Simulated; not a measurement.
**Two states of NaFeO2**

```xyz
8
Lattice="5.6202 0.0000 0.0000 4.8007 2.9223 0.0000 9.6015 2.6925 5.1875" Properties=species:S:1:pos:R:3 pbc="T T T"
Na    0.0000    0.0000    0.0000
Na    4.8007    1.3463    2.5938
Fe    7.6109    2.1343    1.2969
Fe   12.4116    3.4806    3.8907
O     3.3792    0.9476    0.5758
O     8.1800    2.2939    3.1696
O    11.8425    3.3210    2.0180
O    16.6432    4.6672    4.6117
```

Level: PBE, with U = 6.64 eV and J = 0.45 eV on Fe d (all-electron-ortho-atomic projectors); 420 eV; 7×7×4 Γ-centred mesh; fermi-dirac occupations (width 0.1 eV); the program, fixed geometry.

State A: Fe3 up, Fe4 down (collinear spin). State B: Fe3 up, Fe4 up (collinear spin).

Question: Which state is lower, and how do they differ?

Answer: State A is lower by 16.6 meV an atom at zero smearing.

```csv
state,free energy (meV/atom),largest moment in a small sphere (μB),net moment (μB/cell),gap on mesh (eV),pressure (GPa),largest force (eV/Å)
A,0.0,3.91,0.00,2.27,21.4,3.73
B,16.6,3.95,10.00,2.12,22.3,3.95
```

Origin: a database entry at a rescaled volume. Caveats: forces this large suggest misplaced atoms in the database entry; atoms or cell far from equilibrium; gaps of Fe, Co and Ni magnets come out low on these datasets; an odd or shifted mesh can miss the band edges, so this level's true gap may be smaller.

Timing: of two timed runs behind this (inputs of 8 atoms), the shorter took 87 s of wall time and the longer 2.6 min, on one thread (processor not recorded). The program was a development build.
